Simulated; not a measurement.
## RbLuSe2 under changes of volume

One of the cells (29.060 Å³/atom); the others are scaled copies at fixed shape and fractional positions:

```
Lu Rb Se
1.0
     2.06470    1.19206    7.87133
    -2.06470    1.19206    7.87133
     0.00000   -2.38411    7.87133
Lu Rb Se
1 1 2
Direct
  0.50000 0.50000 0.50000
  0.00000 0.00000 0.00000
  0.76821 0.76821 0.76821
  0.23179 0.23179 0.23179
```

| Item | Value |
| --- | --- |
| Program | unnamed code |
| Functional | PBE |
| Potentials or basis | built-in PAW |
| Cutoff | 420 eV (not typed: the program's choice for these potentials) |
| k mesh | 8 × 8 × 8 |
| Occupations | fermi-dirac, width 0.05 eV |
| Spin | no spin polarisation |

```tsv
volume (Å³/atom)	energy over the lowest point (meV/atom)	pressure (GPa)	gap on the mesh (eV)	largest force (eV/Å)
27.316	34.69	4.8	1.76	0.293
27.897	19.74	3.5	1.82	0.181
28.479	?	?	?	?
29.060	2.81	1.3	1.91	0.022
29.641	0.00	0.3	1.96	0.114
30.222	0.48	-0.6	1.99	0.199
30.803	3.94	-1.3	2.03	0.279
```

What does the run at 28.479 Å³/atom give?

Energy over the lowest point 9.26 meV/atom; pressure 2.3 GPa; gap on the mesh 1.87 eV; largest force 0.076 eV/Å.

Worked out: A Birch-Murnaghan fit of order 3 (a polynomial in V^(-2/3)) to the other rows has its minimum at 29.84 Å³/atom with B0 = V·E''(V) = 45 GPa and B' = 4.2 at fixed shape and positions, which overstates the stiffness. It gives 9.25 meV/atom at 28.479 Å³/atom, against the run's 9.26, and -dE/dV = 2.3 GPa, against 2.3. A parabola through the other rows of the gap, of slope 2.37 eV per unit of ln V there, gives 1.87 eV, against the run's 1.87.

Energies are extrapolated to zero smearing.

Caveats: spin-orbit coupling is left out, which moves the levels of the heavy elements.

A mesh can miss the band edges.

Timing: 7 timed runs behind this (PBE single point; inputs of 4 atoms) took 8.8 to 17 s of wall time each (median 11 s), on 2 threads of Arm Neoverse V1. Launch command: `dft run input.yaml --threads 2 --pin off --max-ram 5120MiB --backend cpu --events-out ev --progress --plain --runs-dir out`. The hosts were shared, so the times are rough. The program was a development build.
